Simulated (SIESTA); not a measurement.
The system is P2W.

```
W P
1.0
     1.58245   -5.57995    0.00000
     1.58245    5.57995    0.00000
     0.00000    0.00000    4.97320
W P
2 4
Cartesian
  1.5824 4.5405 2.4866
  1.5824 -4.5405 0.0000
  1.5824 2.2543 1.4935
  1.5824 -2.2543 3.9801
  1.5824 0.7823 3.0670
  1.5824 -0.7823 0.5804
```

* Program: SIESTA 5.4.2
* Task: single point
* Functional: PBEsol
* Potentials or basis: PseudoDojo 0.4 standard (PBEsol files)
* Basis: DZP (energy shift 0.003 Ry; two zetas on semicore shells)
* Grid cutoff: 800 Ry
* Energy shift: 0.003 Ry
* k mesh: 9 × 9 × 6
* Occupations: fermi-dirac, width 0.05 eV
* Spin: no spin polarisation

On this cell: pressure 0.5 GPa; largest force 0.290 eV/Å; band gap on the k mesh none (metal or under the smearing width).

The same run follows on a disturbed copy (atoms moved at random, drawn with an rms of 0.05 Å):

```xyz
6
Lattice="1.5824 -5.5800 0.0000 1.5824 5.5800 0.0000 0.0000 0.0000 4.9732" Properties=species:S:1:pos:R:3 pbc="T T T"
W     1.5093    4.5807    2.4643
W     1.6233   -4.5527   -0.0402
P     1.5415    2.2842    1.4749
P     1.5687   -2.2139    3.9990
P     1.5546    0.7361    2.9944
P     1.5797   -0.7713    0.5967
```

**Question.** What changes?

**Answer.** The energy (extrapolated to zero smearing) moves by +33.1 meV/atom; pressure 1.9 GPa; largest force 1.782 eV/Å; band gap on the k mesh none (metal or under the smearing width).

Forces in eV/Å, atoms in the order of the input:
```
W    1.151 -1.338  0.243
W   -1.033  0.734  0.231
P    0.249 -0.314 -0.290
P   -0.112 -0.845 -0.611
P   -0.067  1.419  0.827
P   -0.189  0.344 -0.400
```

Stress tensor (GPa, compression positive):
```
 1.24 -0.80  0.52
-0.80  2.51  1.37
 0.52  1.37  1.93
```

Caveats: short orbitals over semicore shells can move pressures by several GPa; the basis of atomic orbitals isn't converged, which shifts pressures, moduli and gaps.

Time and hardware: of two timed runs behind this (PBEsol single point; inputs of 6 atoms), the shorter took 6.3 min of wall time and the longer 6.6 min, on one thread of Arm Neoverse V2. Launch command: `siesta < P2W.fdf > P2W.out 2>&1`. The hosts were shared with other jobs.
